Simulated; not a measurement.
Ga, DFT, r2SCAN, PAW with the program's default frozen-core files, scalar-relativistic, run on 1 thread of Arm Neoverse V2 on a shared host.

Structure: COD 9012485, as refined from experiment and not relaxed.

Command: `dft run input.yaml --threads 1 --pin off --max-ram 2048MiB --backend cpu --events-out ev --progress --plain --runs-dir out`

```yaml
crystal:
  lattice:
    - [1.45, -4.065, 0.0]
    - [1.45, 4.065, 0.0]
    - [0.0, 0.0, 3.17]
  atoms:
    - { symbol: Ga, position: [0.867, 0.133, 0.25] }
    - { symbol: Ga, position: [0.133, 0.867, 0.75] }
kpoints:
  mp_grid: { grid: [15, 15, 13] }
  band_path:
    path:
      - [0.0, 0.0, 0.0]
      - [-0.5, 0.5, 0.0]
      - [-0.2818093587, 0.7181906413, 0.0]
      - [0.2818093587, 0.2818093587, 0.0]
      - [0.0, 0.0, 0.0]
      - [0.0, 0.0, 0.5]
      - [0.2818093587, 0.2818093587, 0.5]
      - [-0.2818093587, 0.7181906413, 0.5]
      - [-0.5, 0.5, 0.5]
    npoints: 5
scf:
  occupations: { method: fermi_dirac, width: 0.05 }
hamiltonian:
  xc: r2scan
  pseudopotentials: { kind: paw }
output:
  forces: true
  stress: true
  eigenvalues: true
  efg: { contact_densities: true }
```

(1) How large is the problem that the program sets up?

(2) About how long does it take, and how much memory does it use?

(3) And the same cell and mesh by all-electron LAPW, asked for forces, stress, eigenvalues and the same band path, on the same hardware?

Answers

(1) 448 irreducible k-points, 933 plane waves at Γ, 17 bands.

(2) 32 s of wall time for 7 SCF iterations, with a peak of 0.64 GiB. Times on shared machines scatter by tens of per cent.

(3) 120 s, peak memory 1.3 GiB.
